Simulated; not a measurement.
The system is Rb2PtC2.

```xyz
5
Lattice="5.3688 0.0000 0.0000 -2.6844 4.6495 0.0000 0.0000 0.0000 5.2245" Properties=species:S:1:pos:R:3 pbc="T T T"
Pt    0.0000    0.0000    0.0000
Rb    2.6844    1.5498    3.7836
Rb    0.0000    3.0997    1.4409
C     0.0000    0.0000    3.2423
C     0.0000    0.0000    1.9822
```

* Program: an electronic-structure code
* Task: single point
* Functional: PBE
* Potentials or basis: built-in PAW
* Cutoff: 420 eV (not typed: the program's choice for these potentials)
* k mesh: 6 × 6 × 5
* Occupations: fermi-dirac, width 0.05 eV
* Spin: no spin polarisation

On this cell: pressure 1.3 GPa; largest force 1.050 eV/Å; band gap on the k mesh 1.74 eV, direct.

The same run follows on a disturbed copy (atoms moved at random, drawn with an rms of 0.05 Å):

```xyz
5
Lattice="5.3688 0.0000 0.0000 -2.6844 4.6495 0.0000 0.0000 0.0000 5.2245" Properties=species:S:1:pos:R:3 pbc="T T T"
Pt   -0.0150   -0.0319    0.0112
Rb    2.6443    1.5254    3.7561
Rb    0.0059    3.1040    1.4094
C     0.0014   -0.0373    3.2527
C    -0.0027    0.0225    2.0053
```

**Question.** What does the disturbed cell give?

**Answer.** The energy moves by +5.8 meV/atom; pressure 1.6 GPa; largest force 2.025 eV/Å; band gap on the k mesh 1.76 eV, indirect (least direct gap 1.77 eV).

Forces on the atoms (eV/Å):
```
Pt   0.101  0.196  0.089
Rb   0.079  0.000  0.001
Rb  -0.044 -0.021  0.022
C   -0.100  0.033  1.903
C   -0.037 -0.208 -2.014
```

Stress tensor (GPa, compression positive):
```
 0.99  0.09 -0.01
 0.09  1.11 -0.19
-0.01 -0.19  2.70
```

Caveats: odd divisions of the mesh miss points on the zone boundary, where band edges often lie, so the gap on the mesh can be too wide; spin-orbit coupling is left out, which moves the levels of the heavy elements; forces of over 1 eV/Å show positions far from the minimum, so gaps and moduli don't describe the material at rest (some runs).

A k mesh can miss the band edges.

Run times: of two timed runs behind this (PBE single point; inputs of 5 atoms), the shorter needed 2 s of wall time and the longer 11 s, on 2 threads of Arm Neoverse V2. Launch command: `dft run input.yaml --threads 2 --pin off --max-ram 5120MiB --backend cpu --events-out ev --progress --plain --runs-dir out`. The hosts were shared with other jobs. The program was a development build.
